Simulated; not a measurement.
A series in volume scale on TiAl3

Free energy against uniform scaling of the volume at fixed shape and fractions; periodic cell, basis, potentials, k mesh and filling as listed. The results are calculated, by an electronic-structure code.

The cell before it is scaled or strained (space group Pm-3m, No. 221):
```
CELL_PARAMETERS angstrom
3.95570 0.00000 0.00000
0.00000 3.95570 0.00000
0.00000 0.00000 3.95570
ATOMIC_POSITIONS crystal
Ti 0.00000 0.00000 0.00000
Al 0.50000 0.50000 0.00000
Al 0.50000 0.00000 0.50000
Al 0.00000 0.50000 0.50000
```

Settings of every row: functional PBE; dispersion none; potentials norm-conserving; wave cutoff 1155 eV; density cutoff 4620 eV; k mesh 6x6x6; k shift 0x0x0; occupations fermi dirac; smearing width 0.05 eV; spin none; SCF threshold exponent -8.

Limits: coarse k mesh, up to 40 meV an atom off; stress loosely converged; the cell comes from a prototype or a list of computed structures and needn't be the stable phase.

| row | volume scale | V (Å³/atom) | energy above lowest point (meV/atom) | pressure (GPa) |
| --- | --- | --- | --- | --- |
| 1 | 0.94 | 14.546 | 35.4 | 9.96 |
| 2 | 0.96 | 14.855 | 19 | 7.05 |
| 3 | 0.98 | 15.165 | ? | ? |
| 4 | 1 | 15.474 | 1.8 | 2.03 |
| 5 | 1.02 | 15.784 | 0 | -0.13 |
| 6 | 1.04 | 16.093 | 2.2 | -2.09 |
| 7 | 1.06 | 16.403 | 8 | -3.86 |

Question: what energy above lowest point and pressure should row 3 give?

Worked fit of energy above lowest point. Take u = (V_r/V)^(2/3) − 1 with V_r = 15.629 Å³ an atom, which is twice the finite (Eulerian) strain; such expansions in the strain, on which the Birch-Murnaghan equation of state is built, carry the rest volume and the bulk modulus. The shown rows have u = 0.04904, 0.03444, 0.00667, -0.00656, -0.01932, -0.03171. Least squares give energy above lowest point = 0.37 + 134.2 × u + 11825 × u² meV/atom; a straight line predicts inner rows, each left out in turn, worse (root mean square 7.4 against 0.017 meV/atom). All shown rows lie on it to the printed digit. Its lowest point lies at u = -0.0057, or V = 15.76 Å³ an atom, and the curvature there gives the bulk modulus at fixed shape and fractions, B = (4/9)(1 + u)² E″(u)/V = 106 GPa. The withheld row has u = 0.0203, so the fit gives 0.37 + 134.2 × (0.0203) + 11825 × (0.0203)² = 8.0 meV/atom.

The calculation gave 8 meV/atom. The fit meets it to the printed digit.

Worked fit of pressure. Take u = (V_r/V)^(2/3) − 1 with V_r = 15.629 Å³ an atom, which is twice the finite (Eulerian) strain; such expansions in the strain, on which the Birch-Murnaghan equation of state is built, carry the rest volume and the bulk modulus. The shown rows have u = 0.04904, 0.03444, 0.00667, -0.00656, -0.01932, -0.03171. Least squares give pressure = 0.922 + 163.51 × u + 409.2 × u² + 302 × u³ GPa; a parabola predicts inner rows, each left out in turn, worse (root mean square 0.0074 against 0.0045 GPa). All shown rows lie on it to the printed digit. The pressure vanishes at u = -0.0057, or V = 15.76 Å³ an atom, and there the bulk modulus at fixed shape and fractions is B = −V dP/dV = (2/3)(1 + u) dP/du = 105 GPa. The withheld row has u = 0.0203, so the fit gives 0.922 + 163.51 × (0.0203) + 409.2 × (0.0203)² + 302 × (0.0203)³ = 4.41 GPa.

The calculation gave 4.41 GPa. The fit meets it to the printed digit.

Run times: 7 timed runs behind this (inputs of 4 atoms) took 3 to 3.9 s of wall time each (median 3.4 s), on one thread (processor not recorded). The program was a development build.
